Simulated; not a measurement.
Input for the program (plane-wave DFT), MnRh:

```yaml
crystal:
  lattice:
    - [3.044, 0.0, 0.0]
    - [0.0, 3.044, 0.0]
    - [0.0, 0.0, 3.044]
  atoms:
    - { symbol: Mn, position: [0.0, 0.0, 0.0], spin: 3.82 }
    - { symbol: Rh, position: [0.5, 0.5, 0.5], spin: 0.67 }
basis:
  ecutwfc: 420
kpoints:
  mp_grid: { grid: [6, 6, 6] }
hamiltonian:
  xc: pbe
scf:
  occupations: { method: methfessel_paxton, width: 0.019 }
  lower_state_search: "off"
  convergence: { dr2_threshold: "1e-2 eV" }
output:
  forces: true
  stress: true
  eigenvalues: true
  populations: true
magnetization:
  spin_polarized: true
```

Command:

```bash
dft run input.yaml --threads 1 --pin off --max-ram 1331MiB --backend cpu --events-out ev --progress --plain --runs-dir out
```

From the log (HF is the Harris–Foulkes energy, dr2 the density residual in eV):

```text
Pseudopotential: Mn, paw, valence charge 15, recommended cutoff 420 eV (normal)
Pseudopotential: Rh, paw, valence charge 17, recommended cutoff 420 eV (normal)
Crystal: 2 atoms, lattice volume = 28.206 Å³
Basis set: ecut = 420 eV, 515 PW (Γ), exchange–correlation on 48×48×48 points (8 copies of the dense FFT grid, shifted against one another)
Bands: 23, of which v1, the nominal top of the filled ones, is band 16 counted from 1 (15 counted from 0)
Symmetry: 48 space group operations
Space group: Pm-3m (ITA 221), of the structure as read, at distance tolerance 3.0e-5 Å
k-points: 20 of 216
Initial density: superposition of atomic densities
Starting moments: Σ|m| = 4.49 μB on 2 of 2 sites
SCF iter   1: HF=-10303.059116 eV  Δρ=1.16e-1 (↑8.63e-2 ↓1.16e-1) dr2=1.47e1  dr2_m=3.37e-1  M=3.817 μB ∫|m|=3.818 μB
SCF iter   2: HF=-10302.102847 eV  S|Δr|=    0.00e0  Δρ=5.69e-2 (↑5.69e-2 ↓4.07e-2) dr2=1.92e0  dr2_m=1.24e-1  M=4.061 μB ∫|m|=4.070 μB
SCF iter   3: HF=-10301.934121 eV  S|Δr|=    0.00e0  Δρ=1.95e-2 (↑1.53e-2 ↓1.95e-2) dr2=1.07e-1  dr2_m=5.28e-2  M=4.139 μB ∫|m|=4.164 μB
SCF iter   4: HF=-10301.979197 eV  S|Δr|=    0.00e0  Δρ=1.41e-2 (↑9.20e-3 ↓1.41e-2) dr2=9.32e-3  dr2_m=2.98e-2  M=4.139 μB ∫|m|=4.175 μB
SCF iter   5: HF=-10302.013775 eV  S|Δr|=    0.00e0  Δρ=9.59e-3 (↑7.76e-3 ↓9.59e-3) dr2=9.68e-3  dr2_m=1.81e-2  M=4.139 μB ∫|m|=4.183 μB
SCF iter   6: HF=-10302.027572 eV  S|Δr|=    0.00e0  Δρ=6.76e-3 (↑6.24e-3 ↓6.76e-3) dr2=3.11e-4  dr2_m=1.09e-2  M=4.139 μB ∫|m|=4.190 μB
SCF iter   7: F=-10302.044414 eV  HF=-10302.035810 eV  S|Δr|=    0.00e0  Δρ=5.17e-3 (↑5.17e-3 ↓4.82e-3) dr2=2.27e-4  dr2_m=6.41e-3  M=4.139 μB ∫|m|=4.197 μB
SCF iter   8: F=-10302.045332 eV  HF=-10302.040405 eV  S|Δr|=    0.00e0  Δρ=3.84e-3 (↑3.79e-3 ↓3.84e-3) dr2=4.29e-6  dr2_m=3.76e-3  M=4.139 μB ∫|m|=4.202 μB
solved again in the potential of the output density, not every published eigenvalue holds within its bar: in spin ↑, 153 eigenvalues moved, the lowest at band 8; the one that moved furthest (k=9, band 22), published at 33.231 eV, moved by 0.031 eV, against a bar of 0.010 eV; in spin ↓, 237 eigenvalues moved, the lowest at band 1 …
SCF 1 converged in 8 iterations: F = -10302.045332 eV  dr2 = 4.29e-6
this state was not tested for a lower state beside it, because cold or Methfessel-Paxton smearing, or corrected tetrahedra, fill the levels in a way that the test cannot read (fill_not_monotonic; see scf.lower_state_search)
SCF converged after 8 iterations
Magnetization: 4.1389 μB (18.0694 up, 13.9306 down)
Absolute magnetization: 4.2015 μB (∫|ρ↑−ρ↓|, with the PAW one-centre terms)
Per-site moments (μB) at R_I (Å): [(3.4398, 1.0874), (0.6115, 1.0874)]
Free energy (F): -10302.045332 eV
E sigma→0 (E₀):  -10302.045360 eV
Entropy (-TS):   0.000113 eV (0.056 meV/atom)
Fermi energy:    18.431609 eV
Step filling:    the computed levels leave a gap of 0.0329 eV = 1.7 smearing widths at the electron count; against every level under it full and every level over it empty, smearing changes F+E_penalty+E_count by +0.056 meV and its σ→0 estimate by +0.027 meV
--- Forces (eV/Å), atoms counted from 1 ---
  atom   1  Mn    -0.00000000     0.00000000    -0.00000000
  atom   2  Rh     0.00000000    -0.00000000     0.00000000
--- Stress (GPa, compression-positive) ---
       -2.537191       0.000000       0.000000
        0.000000      -2.537191       0.000000
        0.000000       0.000000      -2.537191
  P = ⅓ Tr σ = -2.5372 GPa (-25.372 kbar)
```

Settings here are deliberately varied, not converged.

Timing: of two timed runs behind this (PBE single point; inputs of 2 atoms), the shorter took 5 s of wall time and the longer 5.8 s, on one thread (processor not recorded). The program was a development build.
